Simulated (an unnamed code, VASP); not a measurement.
**One calculation of TiSe2, two programs**

```xyz
3
Lattice="3.5360 0.0000 0.0000 -1.7680 3.0623 0.0000 0.0000 0.0000 6.0040" Properties=species:S:1:pos:R:3 pbc="T T T"
Se    1.7680    1.0208    4.4718
Se    0.0000    2.0415    1.5322
Ti    0.0000    0.0000    0.0000
```

Alike in both runs: task single point; functional PBE; k mesh 9 × 9 × 5; occupations gaussian, width 0.029 eV; no spin polarisation.

```csv
,VASP,unnamed code
version,VASP 6.6.1,unnamed code
potentials or method,"VASP PAW PBE potentials, release 64 (Se, Ti_sv)",unnamed-code PAW
plane-wave cutoff (eV),520,420
valence electrons in the cell,24,44
```

|  | VASP | unnamed code | unnamed code less VASP |
| --- | --- | --- | --- |
| gap on the k mesh at the Fermi level (eV) | none | none | - |
| pressure (GPa) | 1.5 | 1.4 | -0.10 |
| largest component of the traceless stress (GPa) | 0.79 | 0.78 | -0.013 |
| rms of the force components (eV/Å) | 0.042 | 0.034 | -0.0082 |

Atom by atom the forces differ by 0.008 eV/Å (rms over components). A gap of «none» marks a metal or a gap that the smearing closes. The two sets of potentials don't hold the same shells in valence.

Caveats: this functional lacks dispersion, which binds the layers, so the pressure and a relaxed spacing across them are unreliable.

Time and hardware:

- unnamed code: 14 s of wall time on 2 threads of an Intel Xeon at 2.5 GHz (Skylake/Cascade Lake), started by `dft run input.yaml --threads 2 --pin off --max-ram 5632MiB --backend cpu --events-out ev --progress --plain --runs-dir out`.

Each run was timed once on a shared host, so it is rough. A run may also have computed things that aren't shown. The unnamed code was a development build. These times show the scale of the cost.
